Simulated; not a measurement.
The system is LuP.

```
Lu P
1.0
     0.00000    2.76186    2.76186
     2.76186    0.00000    2.76186
     2.76186    2.76186    0.00000
Lu P
1 1
Cartesian
  0.0000 0.0000 0.0000
  2.7619 2.7619 2.7619
```

The cell comes from a database or a generator and needn't be the stable form of this composition.

Program: an electronic-structure code. Alike in all runs: cell as given.

Problem. Order these runs on this cell by their pressure, lowest first.
A. level SVWN5; potentials or basis built-in PAW; spin non-collinear, random start; k mesh 8 × 8 × 8; cutoff (eV) 420; smearing methfessel-paxton 0.1 eV; mesh quality not flagged
B. level CAM-B3LYP+D4; potentials or basis built-in PAW; spin SOC, no magnetisation; k mesh 5 × 5 × 5; cutoff (eV) 420; smearing gaussian 0.1 eV; driver chain; mesh quality not flagged
C. level HISS; potentials or basis NC or PseudoDojo by element; spin collinear, program default start; k mesh 4 × 4 × 4; cutoff (eV) 1361; smearing fermi-dirac 0.01 eV; driver chain; other keys scf.occupations.method = fermi_dirac; scf.occupations.width = 0.01; …; mesh quality coarse

Solution. A (-6.5 GPa), C (-2.1 GPa), B (0.7 GPa).

Caveats: some runs use coarse meshes; the potentials were made for another functional, which shifts forces and pressure (some runs); the thresholds are loose for stress (some runs); the PAW data sets come from PBE, with cores solved anew for the run's functional, which leaves a small shift of forces and pressure (some runs); the starting moments weren't kept (some runs).

Timing: 3 timed runs behind this (inputs of 2 atoms) needed 15 s to 6.7 min of wall time each, on 2 threads of Arm Neoverse N1. Of these: SVWN5 single point, 15 s. The hosts were shared with other jobs. The program was a development build.
